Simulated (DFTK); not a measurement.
# BaO (Fm-3m) in DFTK: reference runs

How does BaO come out in PBE? The cell is run as given.

Program: DFTK 0.8.2. These are calculated values, not measurements. Logs are shortened: lines on timing, memory, paths and dates and some standing lists are left out, and cuts for length are marked.

## (1) The structure

It takes space group Fm-3m (No. 225, cubic). The conventional cell has a = 5.500 Å, b = 5.500 Å, c = 5.500 Å, α = 90.00°, β = 90.00°, γ = 90.00°. Ba (site symmetry m-3m) has 6 O at 2.75 Å as nearest neighbours. O (site symmetry m-3m) is surrounded by 6 Ba at 2.75 Å.

## (2) Single point, PBE

run.jl

```julia
using DFTK
using PseudoPotentialData
using Unitful, UnitfulAtomic
using LinearAlgebra, Printf
include("save.jl")
disable_threading()

# lattice vectors are the columns
lattice = austrip(1u"Å") * [           0.0           2.75           2.75;
                     2.75            0.0           2.75;
                     2.75           2.75            0.0]
symbols   = [:Ba, :O]
positions = [[0.0, 0.0, 0.0],
             [0.5, 0.5, 0.5]]
pseudopotentials = PseudoFamily("dojo.nc.sr.pbe.v0_4_1.standard.upf")
elements = Dict(s => ElementPsp(s, pseudopotentials) for s in unique(symbols))
atoms    = [elements[s] for s in symbols]

build_model(lattice, positions; symmetries=true) =
    model_DFT(lattice, atoms, positions;
              functionals=PBE(),
              temperature=austrip(0.05u"eV"),
              smearing=Smearing.FermiDirac(),
              symmetries)
Ecut  = 42.0  # hartree
kgrid = [8, 8, 8]
tol   = 1e-6
to_GPa = ustrip(uconvert(u"GPa", 1u"hartree/bohr^3"))

model = build_model(lattice, positions)
basis = PlaneWaveBasis(model; Ecut, kgrid)
display(basis)
scfres = self_consistent_field(basis;
                               tol,
                               nbandsalg=AdaptiveBands(model; n_bands_converge=13))
display(scfres.energies)
@printf "Fermi level: %.6f eV\n" ustrip(auconvert(u"eV", something(scfres.εF, NaN)))
forces = compute_forces_cart(scfres)
println("Forces (eV/Å)")
for (s, f) in zip(symbols, forces)
    @printf "%-3s %12.6f %12.6f %12.6f\n" s ustrip.(auconvert.(u"eV/Å", f))...
end
stress = compute_stresses_cart(scfres)
println("Stress (GPa)")
display(round.(stress * to_GPa; digits=4))
println("Levels at the first k-point (eV): ", round.(ustrip.(auconvert.(u"eV", scfres.eigenvalues[1][1:scfres.n_bands_converge])); digits=4))
save_scf!(scfres; forces, stress)
```

Potentials or basis: dojo.nc.sr.pbe.v0_4_1.standard.upf (PBE).

Command:

```
julia --threads=1 run.jl  # save.jl only writes the numbers to a file and isn't shown; printed stress counts tension as positive; times include loading and compiling
```

The log of the run:

```text
PlaneWaveBasis discretization:

    Ecut                 : 42.0 Ha
    fft_size             : (45, 45, 45), 91125 total points
    kgrid                : MonkhorstPack([8, 8, 8])
    num.   red. kpoints  : 512
    num. irred. kpoints  : 29

    Discretized Model(gga_x_pbe+gga_c_pbe, 3D):
        lattice (in Bohr)    : [0         , 5.19675   , 5.19675   ]
                               [5.19675   , 0         , 5.19675   ]
                               [5.19675   , 5.19675   , 0         ]
        unit cell volume     : 280.69 Bohr³

        atoms                : BaO
        pseudopot. family    : PseudoFamily("dojo.nc.sr.pbe.v0_4_1.standard.upf")

        num. electrons       : 16
        spin polarization    : none
        temperature          : 0.0018375 Ha
        smearing             : DFTK.Smearing.FermiDirac()

        terms                : Kinetic()
                               AtomicLocal()
                               AtomicNonlocal()
                               Ewald(nothing)
                               PspCorrection()
                               Hartree()
                               Xc(gga_x_pbe, gga_c_pbe)
                               Entropy()
n     Energy            log10(ΔE)   log10(Δρ)   Diag   Δtime
---   ---------------   ---------   ---------   ----   ------
  1   -44.62177125952                   -0.66    4.6    11.8s
  2   -44.72866302606       -0.97       -1.40    2.1    5.66s
  3   -44.72922857477       -3.25       -1.56    2.2    6.19s
  4   -44.72940159929       -3.76       -1.91    1.1    4.99s
  5   -44.72942877561       -4.57       -2.32    1.6    5.12s
  6   -44.72943238333       -5.44       -3.07    1.7    5.17s
  7   -44.72943271184       -6.48       -3.60    2.0    5.39s
  8   -44.72943274179       -7.52       -4.10    1.9    4.86s
  9   -44.72943274700       -8.28       -5.04    2.4    5.63s
 10   -44.72943274709      -10.08       -5.40    2.8    6.19s
 11   -44.72943274709      -11.42       -5.89    1.5    4.82s
 12   -44.72943274709      -12.01       -6.98    2.2    6.02s
Energy breakdown (in Ha):
    Kinetic             17.5957463
    AtomicLocal         -25.0890051
    AtomicNonlocal      0.9567555
    Ewald               -36.2875666
    PspCorrection       1.8780652
    Hartree             7.1502155
    Xc                  -10.9336435
    Entropy             -0.0000000

    total               -44.729432747091
Fermi level: 6.743762 eV
Forces (eV/Å)
Ba      0.000000     0.000000     0.000000
O       0.000000     0.000000     0.000000
Stress (GPa)
3×3 StaticArraysCore.SMatrix{3, 3, Float64, 9} with indices SOneTo(3)×SOneTo(3):
 -3.7662  -0.0     -0.0
 -0.0     -3.7662   0.0
 -0.0      0.0     -3.7662
Levels at the first k-point (eV): [-20.131, -9.2589, -4.588, -4.588, -4.588, 5.3356, 5.3356, 5.3356, 9.4326, 10.4756, 10.4756, 10.4756, 12.7964]
```

Run time: 3.7 min. Hardware: 1 thread of AMD EPYC 7R43 (Zen 3), shared host; peak memory 1.6 GiB.

What came out:

```yaml
Free_energy: -1217.1499 eV
Pressure: 3.8 GPa
Band_gap_on_the_k_mesh: 1.94 eV, direct
```

Caveat: this release of the barium file is off; the files of the heavy main-group elements may lack f projectors, which makes oxides come out too large; spin-orbit coupling is left out, which moves the levels of the heavy elements. A k mesh can miss the band edges.
